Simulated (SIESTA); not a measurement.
ZrO2:

```xyz
12
Lattice="5.2600 0.0000 0.0000 0.0000 5.0680 0.0000 0.0000 0.0000 5.0770" Properties=species:S:1:pos:R:3 pbc="T T T"
Zr    2.7878    3.7148    1.2692
Zr    2.4722    1.3532    3.8077
Zr    0.1578    1.3532    1.2692
Zr    5.1022    3.7148    3.8077
O     3.8345    2.3465    2.5385
O     1.4255    2.7215    0.0000
O     1.2045    2.7215    2.5385
O     4.0555    2.3465    0.0000
O     4.5289    4.7234    2.0003
O     0.7311    0.3446    4.5388
O     1.8989    0.3446    2.0003
O     3.3611    4.7234    4.5388
```

Measurements of this composition are mostly on another form, of space group No. 14.

Base run:

| Item | Value |
| --- | --- |
| Program | SIESTA 5.4.2 |
| Functional | PBEsol |
| Potentials or basis | PseudoDojo 0.4 standard (PBEsol files) |
| Basis | DZP (energy shift 0.003 Ry; two zetas on semicore shells) |
| Grid cutoff | 800 Ry |
| Energy shift | 0.003 Ry |
| k mesh | 5 × 5 × 5 |
| Occupations | fermi-dirac, width 0.05 eV |
| Spin | no spin polarisation |

Its results: band gap on the k mesh 3.64 eV, indirect (least direct gap 3.81 eV); pressure 4.5 GPa; largest force 0.266 eV/Å.

Problem. The run is repeated on the same cell with these changes: functional from PBEsol to LDA; potentials or basis from PseudoDojo 0.4 standard (PBEsol files) to PseudoDojo 0.4 standard (LDA files). What comes out?

Solution. Band gap on the k mesh 3.61 eV, indirect (least direct gap 3.78 eV); pressure -0.7 GPa; largest force 0.260 eV/Å.

Caveats: the basis of atomic orbitals isn't converged, which shifts pressures, moduli and gaps.

Not every run made on this cell is shown here.

Wall times with 12 atoms in the input: PBEsol band structure, 3.6 min; LDA band structure, 3.8 min. They ran on one thread of Arm Neoverse V2. Launch command: `siesta < ZrO2.fdf > ZrO2.out 2>&1`. The times give a sense of scale, and aren't a controlled comparison. The hosts were shared with other jobs, which can slow a run.
